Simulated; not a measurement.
CsCl (Fm-3m): zone-centre phonons and dielectric response

Perturbation theory with PBEsol in a PAW code on the PBEsol cell, ground state and force constants on a 6×6×6 mesh. Calculated for a static, non-magnetic cell.

The symmetry is Fm-3m (No. 225, cubic); a = 6.900 Å in the conventional setting, 41.06 Å³ an atom. Cs is surrounded by 6 Cl at 3.45 Å; Cl is surrounded by 6 Cs at 3.45 Å.

```cif
data_structure
_symmetry_space_group_name_H-M 'P 1'
_symmetry_Int_Tables_number 1
_cell_length_a 4.8788
_cell_length_b 4.8788
_cell_length_c 4.8788
_cell_angle_alpha 60.000
_cell_angle_beta 60.000
_cell_angle_gamma 60.000
_cell_volume 82.12
loop_
_atom_site_label
_atom_site_type_symbol
_atom_site_fract_x
_atom_site_fract_y
_atom_site_fract_z
_atom_site_occupancy
Cs1 Cs 0.00000 0.00000 0.00000 1
Cl1 Cl 0.50000 0.50000 0.50000 1
```

Optical modes without the longitudinal term:

| ω (cm⁻¹) | degeneracy | IR intensity, summed over the level ((D/Å)²/amu) |
| --- | --- | --- |
| 97 | 3 | 3.91 |

The optical mode at Γ lies at 97 cm⁻¹ without the longitudinal term. With the long-range field the highest mode reaches 152 cm⁻¹.

ε∞: 2.50 in all directions. With the ions relaxed, ε⁰ is 6.1 in all directions. Born charges, averaged over directions: Cs +1.26, Cl -1.26 e.

With one polar mode in a cubic crystal the Lyddane-Sachs-Teller relation applies: (ω_LO/ω_TO)² = (151.7/97.3)² = 2.429, and ε⁰/ε∞ = 6.071/2.499 = 2.429. The refractive index √ε∞ is 1.58.

For comparison, on the r2SCAN cell the mean ε∞ is 2.32 with r2SCAN (ground state on 6×6×6; least gap 5.49 eV), 2.40 with PBE (ground state on 6×6×6; least gap 4.93 eV).

The runs are scalar-relativistic, without spin-orbit coupling.

Run times: 8 timed runs behind this took 1.6 to 15 s of wall time each (median 4.4 s), on 2 threads of Arm Neoverse V1. Of these: PBE band structure (2 atoms), 1.6 s; PBE relaxation (2 atoms), 2.6 s; r2SCAN single point (2 atoms), 2.6 s; PBEsol relaxation (2 atoms), 3.4 s; r2SCAN relaxation (2 atoms), 7.4 s; PBEsol phonon run, 9.2 s. Each time covers all that its run computed. The hosts were shared with other jobs. The program was a development build.
